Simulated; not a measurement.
**How far is PAW off for BaSn?**

```yaml
crystal:
  lattice:
    - [2.65500, -6.24250, 0.00000]
    - [2.65500, 6.24250, 0.00000]
    - [0.00000, 0.00000, 4.65000]
  atoms:
    - { symbol: Ba, position: [0.86800, 0.13200, 0.75000] }
    - { symbol: Ba, position: [0.13200, 0.86800, 0.25000] }
    - { symbol: Sn, position: [0.57500, 0.42500, 0.75000] }
    - { symbol: Sn, position: [0.42500, 0.57500, 0.25000] }
```

Atom numbers follow the list: Ba1, Ba2, Sn3, Sn4.

The cell is COD entry 2311052, as deposited and not checked against the literature; nothing was relaxed.

No spin–orbit coupling, which matters for the heavy atoms here.

Methods: DFT, PBE, PAW with the program's default frozen-core files, scalar-relativistic; DFT, PBE, all-electron PAW with datasets made for the crystal, scalar-relativistic; DFT, PBE, all-electron LAPW, scalar-relativistic.

For PAW: a Γ-centred 8×8×8 k mesh, Fermi–Dirac smearing of 0.08 eV, cutoff 420 eV, no spin polarisation. The crystal-made all-electron datasets (AE datasets) take a cutoff of 240 eV at this cell. LAPW targets a basis error of 0.5 meV/atom. The runs share mesh, smearing and spin set-up. Plane-wave (PAW) pressures include the program's estimate of the Pulay term.

Stress and pressure are positive in compression.

Levels count from the Fermi level.

```csv
quantity,PAW,AE datasets,LAPW
pressure (GPa),1.44,1.44,1.44
stress xx (GPa),1.44,1.43,1.43
stress yy (GPa),1.35,1.35,1.35
stress zz (GPa),1.54,1.54,1.54
"force on Ba1, y (eV/Å)",0.164,0.164,0.164
"force on Sn3, y (eV/Å)",0.025,0.025,0.025
highest filled level at C0 (eV),-1.087,-1.086,-1.086
lowest empty level at C0 (eV),0.688,0.688,0.688
highest filled level at Z (eV),-1.363,-1.364,-1.364
lowest empty level at Z (eV),0.140,0.140,0.140
highest filled level at E0 (eV),-0.752,-0.753,-0.753
lowest empty level at E0 (eV),0.579,0.579,0.579
```

PAW's pressure differs from the LAPW value by about 0.01 GPa or less.

Cost: 3 timed runs behind this (inputs of 4 atoms) took 57 s to 3.4 min of wall time each, on one thread (processor not recorded). The program was a development build.
